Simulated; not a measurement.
**KScO$_{2}$: where the heat goes in a short trajectory**

Computed with DFT PBE, scalar-relativistic, plane waves, PAW. Cutoff 420 eV, shifted (0.5, 0.5, 0.5 steps) 2×2×2 k-points, Fermi–Dirac smearing of 0.039 eV. The mesh is coarse. No spin polarisation.

16 atoms start on the lattice sites below (V = 221.7 Å³, 1.01 times the source cell's; static pressure 0.83 GPa, largest force component 0.04 eV/Å) with velocities drawn for 450 K; Langevin thermostat aiming at the same temperature, fixed cell, 67 steps of 2 fs.

```
CELL_PARAMETERS angstrom
3.23193 5.59786 0.00000
-3.23193 5.59786 0.00000
0.00000 3.73191 6.12810
ATOMIC_POSITIONS crystal
K 0.00000 0.00000 0.00000
K 0.00000 0.50000 0.00000
K 0.50000 0.00000 0.00000
K 0.50000 0.50000 0.00000
Sc 0.50000 0.50000 0.50000
Sc 0.50000 0.00000 0.50000
Sc 0.00000 0.50000 0.50000
Sc 0.00000 0.00000 0.50000
O 0.22617 0.22617 0.32149
O 0.22617 0.72617 0.32149
O 0.72617 0.22617 0.32149
O 0.72617 0.72617 0.32149
O 0.77383 0.77383 0.67851
O 0.77383 0.27383 0.67851
O 0.27383 0.77383 0.67851
O 0.27383 0.27383 0.67851
```

```
t (fs) T (K) kinetic energy (meV/atom) potential energy over the first frame (meV/atom) P with the kinetic part (GPa)
   0.0    422                       54.5                                               0.0                           1.25
   8.0    242                       31.3                                              10.3                           2.07
  16.0    278                       36.0                                              25.1                           2.96
  24.0    316                       40.8                                              35.1                           3.24
  32.0    396                       51.1                                              33.7                           2.47
  40.0    549                       71.0                                              40.9                           1.92
  48.0    449                       58.1                                              60.0                           1.70
  56.0    368                       47.6                                              67.8                           1.95
  64.0    389                       50.3                                              63.9                           2.82
  72.0    511                       66.1                                              62.3                           3.88
  80.0    500                       64.6                                              63.9                           4.25
  88.0    512                       66.2                                              69.7                           4.06
  96.0    477                       61.7                                              68.4                           3.61
 104.0    578                       74.7                                              60.3                           3.04
 112.0    508                       65.6                                              60.6                           2.48
 120.0    527                       68.1                                              61.2                           2.63
 128.0    468                       60.4                                              62.9                           3.33
```

T counts 3N degrees of freedom. Means over every step of the second half, not only the rows shown: T = 502 K, kinetic energy 64.9 meV/atom, potential energy 63.7 meV/atom, P = 3.41 GPa.

Task: Does the potential energy follow equipartition for harmonic vibrations?

Result: In a harmonic crystal each vibration holds as much potential as kinetic energy on average; T is counted on all 3N degrees of freedom here, and the thermostat also drives the centre of mass, which has no potential energy, so the share is (N − 1)/N of the kinetic energy, 60.9 meV/atom. The run has 63.7, a ratio of 1.05. That is near one, as for a crystal vibrating about its sites. So short a run gives a rough mean.

Task: Split the rise of pressure into the kinetic part and the rest. Can a thermal Grüneisen parameter be estimated?

Result: The program counts the kinetic part as N k_B T/V = 0.50 GPa. The pressure lies 2.59 GPa over the static one in all, so the forces add 2.09 GPa. For a harmonic mode with ω ∝ V^(−γ) and an amplitude that scales with the cell, the forces add (2γ − 2/3)U/V, which needs no equipartition; when U equals the kinetic energy K, this and the kinetic part 2K/(3V) sum to the Mie–Grüneisen γE_th/V. With U = N × 63.7 meV, γ = 1/3 + V ΔP_forces/(2U) = 1.75, for harmonic vibrations a mean over the modes weighted by their potential energy, for uniform scaling of the cell (in a layered or otherwise anisotropic crystal this differs from γ under hydrostatic pressure). Most solids fall between 1 and 3, and tetrahedral, framework and layered ones often lower; anharmonic motion and pressure swings in a cell of 16 atoms make this value uncertain by tenths or more. The mean pressure differs by 1.0 GPa between the two halves of this window, worth 0.7 in γ, so slow motion isn't averaged out and the value is a rough guess.

Cost: 1 run of about 13 core-minutes (earlier runs that led there not counted), on Arm Neoverse N1 (shared hosts).